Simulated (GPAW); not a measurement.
# NiO (Fm-3m) in GPAW: settings compared

Aim: see how the results for NiO move with the level of theory and the settings. Levels: r2SCAN+D3(BJ), SOGGA, PBE, LDA, r2SCAN. Tasks: equation of state, band structure.

Everything below comes from runs of GPAW 26.7.0. Logs are shortened: lines on timing, memory, paths and dates and some standing lists are left out, and cuts for length are marked. The log counts tension as positive stress, the text compression.

**What was measured.**

“Local correlations, non-local screening, multiplets, and band formation in NiO”, 2012, arxiv:1210.6675 quotes, for a bulk crystal of NiO: band gap 4.3 eV.

The results are compared with them further down.

### Step 1. The crystal as given

It takes space group Fm-3m (No. 225, cubic). The conventional cell has a = 4.172 Å, b = 4.172 Å, c = 4.172 Å, α = 90.00°, β = 90.00°, γ = 90.00°. Around Ni (site symmetry m-3m) lie 6 O at 2.09 Å. O (site symmetry m-3m) is surrounded by 6 Ni at 2.09 Å.

### Step 2. Equation of state, r2SCAN+D3(BJ), collinear spin, ferromagnetic start

The input, run.py:

```python
from ase.calculators.mixing import SumCalculator
from ase.eos import EquationOfState
from ase.io import Trajectory, read
from ase.units import GPa
from dftd3.ase import DFTD3
from gpaw import GPAW, PW

atoms = read('POSCAR')
atoms.set_initial_magnetic_moments([1.0, 0.0])

traj = Trajectory('eos.traj', 'w')
volumes, energies = [], []
for x in [0.94, 0.96, 0.98, 1.0, 1.02, 1.04, 1.06]:
    a = atoms.copy()
    a.set_cell(atoms.cell * x**(1 / 3), scale_atoms=True)
    calc = GPAW(mode=PW(800),
                xc='MGGA_X_R2SCAN+MGGA_C_R2SCAN',
                kpts={'size': (8, 8, 8), 'gamma': True},
                occupations={'name': 'fermi-dirac', 'width': 0.05},
                nbands=22,
                convergence={'density': 1e-05, 'energy': 1e-05},
                maxiter=150,
                txt=f'eos-{x:.2f}.txt')
    a.calc = SumCalculator([calc, DFTD3(method='r2scan', damping='d3bj')])
    energies.append(a.get_potential_energy())
    volumes.append(a.get_volume())
    p = -a.get_stress()[:3].mean() / GPa
    calc.write(f'eos-{x:.2f}.gpw')
    traj.write(a)
    print(f'{x:.2f} {volumes[-1]:10.4f} A^3 {energies[-1]:14.6f} eV {p:9.3f} GPa', flush=True)

v0, e0, B = EquationOfState(volumes, energies, eos='birchmurnaghan').fit()
print(f'V0 = {v0:.4f} A^3, E0 = {e0:.6f} eV, B0 = {B / GPa:.2f} GPa')
```

The input, POSCAR:

```
NiO
1.0
    0.0000000000      2.0859016414      2.0859016414
    2.0859016414      0.0000000000      2.0859016414
    2.0859016414      2.0859016414      0.0000000000
Ni O
1 1
Direct
    0.0000000000      0.0000000000      0.0000000000
    0.5000000000      0.5000000000      0.5000000000
```

Potentials or basis: GPAW PAW data sets (gpaw-data 1.2.1), pw.

Run with:

```console
$ OMP_NUM_THREADS=1 python run.py
```

What it wrote:

```text
__  _  _
 | _ |_)|_||  |
 |__||  | ||/\| - 26.7.0

Input parameters:
  mode=PW(ecut=800.0),
  convergence={'density': 1e-05, 'energy': 1e-05},
  kpts=MonkhorstPack(size=(8, 8, 8), gamma=True),
  maxiter=150,
  nbands=22,
  occupations=Occupations(name='fermi-dirac', width=0.05),
  xc=XC(name='MGGA_X_R2SCAN+MGGA_C_R2SCAN')

Diagonalizing LCAO Hamiltonian
Converting LCAO to pw mode

              O

       Ni

Atoms  # Å, Bohr magnetons
|   | symbol |        x |        y |        z |    initial magnetic moments |
|---|--------|----------|----------|----------|-----------------------------|
| 0 |     Ni | 0.000000 | 0.000000 | 0.000000 | ( 0.0000,  0.0000,  1.0000) |
| 1 |      O | 2.057710 | 2.057710 | 2.057710 | ( 0.0000,  0.0000,  0.0000) |

Unit cell  # Å
| periodic |        x |        y |        z |  lengths |    angles |
|----------|----------|----------|----------|----------|-----------|
|      yes | 0.000000 | 2.057710 | 2.057710 | 2.910042 | 60.000000 |
|      yes | 2.057710 | 0.000000 | 2.057710 | 2.910042 | 60.000000 |
|      yes | 2.057710 | 2.057710 | 0.000000 | 2.910042 | 60.000000 |

Number of symmetries: 48
Symmetry operations  # r_c * U_cc + t_c -> r_c
|    | kind |            matrix            |
|----|------|------------------------------|
|  0 |  σ   |  1, 0, 0,  1, 0,-1,  1,-1, 0 |
|  1 |  C2  |  1, 0, 0,  1,-1, 0,  1, 0,-1 |
|  2 |  E   |  1, 0, 0,  0, 1, 0,  0, 0, 1 |
|  3 |  σ   |  1, 0, 0,  0, 0, 1,  0, 1, 0 |
|  4 |  C4  |  1, 0,-1,  1, 0, 0,  1,-1, 0 |
|  5 |  S6  |  1, 0,-1,  1,-1, 0,  1, 0, 0 |
|  6 |  σ   |  1, 0,-1,  0, 1,-1,  0, 0,-1 |
|  7 |  C3  |  1, 0,-1,  0, 0,-1,  0, 1,-1 |
|  8 |  S6  |  1,-1, 0,  1, 0, 0,  1, 0,-1 |
|  9 |  C4  |  1,-1, 0,  1, 0,-1,  1, 0, 0 |
| 10 |  C3  |  1,-1, 0,  0,-1, 1,  0,-1, 0 |
| 11 |  σ   |  1,-1, 0,  0,-1, 0,  0,-1, 1 |
| 12 |  σ   |  0, 1, 0,  1, 0, 0,  0, 0, 1 |
| 13 |  C4  |  0, 1, 0,  0, 1,-1, -1, 1, 0 |
| 14 |  C3  |  0, 1, 0,  0, 0, 1,  1, 0, 0 |
| 15 |  S6  |  0, 1, 0, -1, 1, 0,  0, 1,-1 |
| 16 |  C2  |  0, 1,-1,  1, 0,-1,  0, 0,-1 |
| 17 |  σ   |  0, 1,-1,  0, 1, 0, -1, 1, 0 |
| 18 |  S4  |  0, 1,-1,  0, 0,-1,  1, 0,-1 |
| 19 |  C4  |  0, 1,-1, -1, 1, 0,  0, 1, 0 |
| 20 |  C3  |  0, 0, 1,  1, 0, 0,  0, 1, 0 |
| 21 |  σ   |  0, 0, 1,  0, 1, 0,  1, 0, 0 |
| 22 |  S6  |  0, 0, 1,  0,-1, 1, -1, 0, 1 |
| 23 |  C4  |  0, 0, 1, -1, 0, 1,  0,-1, 1 |
| 24 |  S4  |  0, 0,-1,  1, 0,-1,  0, 1,-1 |
| 25 |  C3  |  0, 0,-1,  0, 1,-1,  1, 0,-1 |
| 26 |  C2  |  0, 0,-1,  0,-1, 0, -1, 0, 0 |
| 27 |  S6  |  0, 0,-1, -1, 0, 0,  0,-1, 0 |
| 28 |  S4  |  0,-1, 1,  1,-1, 0,  0,-1, 0 |
| 29 |  C4  |  0,-1, 1,  0, 0, 1, -1, 0, 1 |
| 30 |  C2  |  0,-1, 1,  0,-1, 0,  1,-1, 0 |
| 31 |  σ   |  0,-1, 1, -1, 0, 1,  0, 0, 1 |
| 32 |  C3  |  0,-1, 0,  1,-1, 0,  0,-1, 1 |
| 33 |  S6  |  0,-1, 0,  0, 0,-1, -1, 0, 0 |
| 34 |  S4  |  0,-1, 0,  0,-1, 1,  1,-1, 0 |
| 35 |  C2  |  0,-1, 0, -1, 0, 0,  0, 0,-1 |
| 36 |  C2  | -1, 1, 0,  0, 1, 0,  0, 1,-1 |
| 37 |  S6  | -1, 1, 0,  0, 1,-1,  0, 1, 0 |
| 38 |  S4  | -1, 1, 0, -1, 0, 1, -1, 0, 0 |
| 39 |  C3  | -1, 1, 0, -1, 0, 0, -1, 0, 1 |
| 40 |  S6  | -1, 0, 1,  0, 0, 1,  0,-1, 1 |
[... 107 lines left out ...]
  PPCG
  Converge bands: occupied
  niter=2

density mixing:
  MSR1-Mixer
  Pratt-step length: 0.05
  Maximum mixing coefficient: 0.75
  Old densities: 10
  SVD Regularization: 0.005
  Good broyden scale: 1.0
  Trust region scale: 1.0
  Backstep threshold: 4.0
  History deletion threshold: 6.0
  Fourier metric: weight=20.0, sigma=0.015

occupation numbers:
  Fermi-Dirac:
    width: 0.0500  # eV

poisson solver:
  ecut: 6400.0  # eV

xc functional:
  name: MGGA_X_R2SCAN+MGGA_C_R2SCAN with 2 nearest neighbor stencil

convergence criteria:
- Maximum integral of absolute [dens]ity change: 1e-05 electrons / valence electron
- Maximum [total energy] change in last 3 cyles: 1e-05 eV / valence electron
- Maximum integral of absolute [eigenst]ate change: 4e-08 eV^2 / valence electron
maximum number of iterations: 150

SCF iterations
|iter     | |      energy | eigst |  dens |  magmom |
|---------|-|-------------|-------|-------|---------|
|iter:   1| |  -24.331879 | +0.20 |       |  +1.0004|
|iter:   2| |  -20.233871 | -1.82 | -1.17 |  +1.0030|
|iter:   3| |  -37.680365 | -0.75 | -1.16 |  +0.6532|
|iter:   4| |  -21.028254 | -0.74 | -0.51 |  +0.8033|
|iter:   5| |  -20.378988 | -1.77 | -1.09 |  +1.0404|
|iter:   6| |  -20.853985 | -2.46 | -1.54 |  +1.6565|
|iter:   7| |  -20.667584 | -2.25 | -1.63 |  +2.4671|
|iter:   8| |  -20.891618 | -2.49 | -1.50 |  +1.8189|
|iter:   9| |  -20.904312 | -3.76 | -1.96 |  +1.9269|
|iter:  10| |  -20.907307 | -4.48 | -2.35 |  +1.9887|
|iter:  11| |  -20.907361 | -5.97 | -3.04 |  +1.9947|
|iter:  12| |  -20.907380c| -6.53 | -3.34 |  +2.0000|
|iter:  13| |  -20.907380c| -8.03c| -4.21 |  +1.9998|
|iter:  14| |  -20.907380c| -8.28c| -4.58 |  +2.0001|
|iter:  15| |  -20.907380c| -7.90c| -4.86 |  +1.9999|
|iter:  16| |  -20.907380c| -9.11c| -5.69c|  +1.9999|

Converged in 16 steps
Energy contributions relative to reference atoms: (reference = -43408.850748)

Energy contributions:
  Kinetic:          40.783165
  Coulomb:         -33.974413
  Zero:              0.189229
  External:          0.000000
  Xc:              -27.905343
  Entropy:          -0.000035
  Spinorbit:         0.000000
  ----------------------------
  Free energy:     -20.907398
  Extrapolated:    -20.907380

dipole moment: (-8.259847, -8.259847, -8.259847)  # |e|*Ang

Total magnetic moment: (0.000000, 0.000000, 1.999902)

Local magnetic moments
|        x |        y |        z |
|----------|----------|----------|
| 0.000000 | 0.000000 | 1.702543 |  # Ni   0
| 0.000000 | 0.000000 | 0.226597 |  # O    1

Fermi level: 8.897
Eigenvalues  # (at kpt = [0.000, 0.000, 0.000])
| band index |      eig [eV] | occ [0-1] |      eig [eV] | occ [0-1] |
|------------|---------------|-----------|---------------|-----------|
|          0 |       -59.143 |     1.000 |       -56.171 |     1.000 |
|        ... |               |           |               |           |
|          3 |       -13.252 |     1.000 |       -12.734 |     1.000 |
|          4 |         4.439 |     1.000 |         5.957 |     1.000 |
|          5 |         4.439 |     1.000 |         5.957 |     1.000 |
|          6 |         5.270 |     1.000 |         5.957 |     1.000 |
|          7 |         5.270 |     1.000 |         6.192 |     1.000 |
|          8 |         5.270 |     1.000 |         6.192 |     1.000 |
[... 8 lines left out ...]
|         17 |        32.108 |     0.000 |        32.803 |     0.000 |
|         18 |        32.108 |     0.000 |        32.804 |     0.000 |
|        ... |               |           |               |           |
|         21 |        35.540 |     0.000 |        36.669 |     0.000 |

Gap: 0.552 eV
Transition (v -> c):
  (s=0, k=28, n=11, [0.50, 0.50, 0.50]) -> (s=1, k=0, n=10, [0.00, 0.00, 0.00])
Direct/indirect transitions are different
Direct gap: 1.720 eV
Transition at: (s=0->1, k=17, n=11, [0.50, 0.25, 0.25])

Stress tensor  # eV/Ang^3
|         x |         y |         z |
|-----------|-----------|-----------|
| -0.120821 |  0.000000 | -0.000000 |
|  0.000000 | -0.120821 | -0.000000 |
| -0.000000 | -0.000000 | -0.120821 |

# Writing to eos-0.96.gpw (mode='')
```

stdout:

```text
0.94    17.0624 A^3     -20.321732 eV     9.785 GPa
0.96    17.4254 A^3     -21.165566 eV    18.175 GPa
0.98    17.7884 A^3     -21.200476 eV    12.291 GPa
1.00    18.1515 A^3     -21.222467 eV     6.857 GPa
1.02    18.5145 A^3     -21.232743 eV     1.969 GPa
1.04    18.8775 A^3     -21.232599 eV    -2.370 GPa
1.06    19.2405 A^3     -21.223203 eV    -6.222 GPa
V0 = 17.9737 A^3, E0 = -21.302262 eV, B0 = 3384.17 GPa
```

It took 7.5 min on 1 thread of Intel Xeon Platinum 8488C (Sapphire Rapids), shared host; peak memory 0.73 GiB.

Results:

* Equilibrium volume: 8.99 Å³/atom (rough: see the caveat)
* Bulk modulus: 3330 GPa (rough)

Energy against volume, from the lowest point:
```tsv
volume (Å³/atom)	energy (meV/atom)
8.531	449.44
8.713	33.58
8.894	16.13
9.076	5.14
9.257	0.00
9.439	0.07
9.620	4.77
```

Caveat: the energies scatter about the fit; the fit is doubtful: noisy points or a state that changes with volume; the PAW data sets were made with another functional, which shifts forces and pressure a little.

### Step 3. Band structure, SOGGA, collinear spin, ferromagnetic start

The input, run.py:

```python
from ase.dft.bandgap import bandgap
from ase.io import read, write
from ase.units import GPa
from gpaw import GPAW, PW, setup_paths

setup_paths.insert(0, '.')

atoms = read('POSCAR')
atoms.set_initial_magnetic_moments([1.0, 0.0])

calc = GPAW(mode=PW(800),
            xc='GGA_X_SOGGA+GGA_C_PBE_SOL',
            kpts={'size': (8, 8, 8), 'gamma': True},
            occupations={'name': 'fermi-dirac', 'width': 0.05},
            nbands=22,
            convergence={'density': 1e-05, 'energy': 1e-05},
            maxiter=150,
            txt='gpaw.txt')
atoms.calc = calc
energy = atoms.get_potential_energy()
forces = atoms.get_forces()
stress = atoms.get_stress()
calc.write('gs.gpw')
write('result.traj', atoms)
print(f'Energy: {energy:.6f} eV')
print('Forces (eV/A):')
print(forces.round(4))
print('Stress (GPa):', (stress / GPa).round(3))
print('Moments:', calc.get_magnetic_moments().round(3))
print('Fermi level:', round(calc.get_fermi_level(), 4), 'eV')
print(f'Gap: {bandgap(calc)[0]:.4f} eV, direct: {bandgap(calc, direct=True)[0]:.4f} eV')

path = atoms.cell.bandpath('GXWKGLUWLK,UX', npoints=60, eps=1e-4)
bs_calc = calc.fixed_density(kpts=path, symmetry='off', nbands=31,
                             convergence={'bands': 'CBM+6.0', 'eigenstates': 1e-6}, txt='bands.txt')
bs = bs_calc.band_structure()
bs.write('bs.json')
print(f'Gap on the path: {bandgap(bs_calc)[0]:.4f} eV')
```

POSCAR is that of step 2.

Potentials or basis: PAW data sets generated in the run's folder for this functional, pw.

Run with:

```console
$ gpaw-setup -f GGA_X_SOGGA+GGA_C_PBE_SOL Ni O
$ OMP_NUM_THREADS=1 python run.py
```

Run time: 43 s. Hardware: 1 thread of Intel Xeon Platinum 8488C (Sapphire Rapids), shared host; peak memory 0.26 GiB.

It converged, with:

```
Free energy             : -14.3563 eV
Pressure                : -6.0 GPa
Band gap along the path : none (metal or under the smearing width)
Net moment              : 1.06 μB per cell
Site moments            : Ni +0.91; O +0.11 μB
```

Levels at the corners of the path, in eV from the Fermi level:
Spin up:
```
point  band 9  band 10  band 11  band 12  band 13
    Γ   -2.50    -2.34    -2.34    -2.34     1.27
    X   -2.12    -1.54    -1.22    -1.22     5.93
    W   -1.61    -1.61    -1.22    -0.74     8.28
    K   -1.36    -1.30    -1.15    -0.71     7.57
    Γ   -2.50    -2.34    -2.34    -2.34     1.27
    L   -1.53    -1.08     0.68     0.68     5.22
    U   -1.36    -1.30    -1.15    -0.71     7.57
    W   -1.61    -1.61    -1.22    -0.74     8.28
    L   -1.53    -1.08     0.68     0.68     5.22
    K   -1.36    -1.30    -1.15    -0.71     7.57
    U   -1.36    -1.30    -1.15    -0.71     7.57
    X   -2.12    -1.54    -1.22    -1.22     5.93
```
Spin down:
```
point  band 8  band 9  band 10  band 11  band 12  band 13
    Γ   -1.78   -1.78    -1.78    -1.05    -1.05     1.48
    X   -2.84   -0.61    -0.59    -0.59    -0.05     6.21
    W   -1.04   -1.04    -0.59    -0.19     0.58     8.60
    K   -1.66   -0.73    -0.54     0.09     0.58     7.84
    Γ   -1.78   -1.78    -1.78    -1.05    -1.05     1.48
    L   -0.85   -0.85    -0.49     1.83     1.83     5.33
    U   -1.66   -0.73    -0.54     0.09     0.58     7.84
    W   -1.04   -1.04    -0.59    -0.19     0.58     8.60
    L   -0.85   -0.85    -0.49     1.83     1.83     5.33
    K   -1.66   -0.73    -0.54     0.09     0.58     7.84
    U   -1.66   -0.73    -0.54     0.09     0.58     7.84
    X   -2.84   -0.61    -0.59    -0.59    -0.05     6.21
```

Caveat: the stock nickel data set gives pressures a few GPa off other programs; a cell with one magnetic atom can't hold antiferromagnetic order, which such compounds often take; semilocal functionals often make such compounds metallic where correlation or magnetic order opens a gap, which also shifts bond lengths.

[end of part 1 of 2]
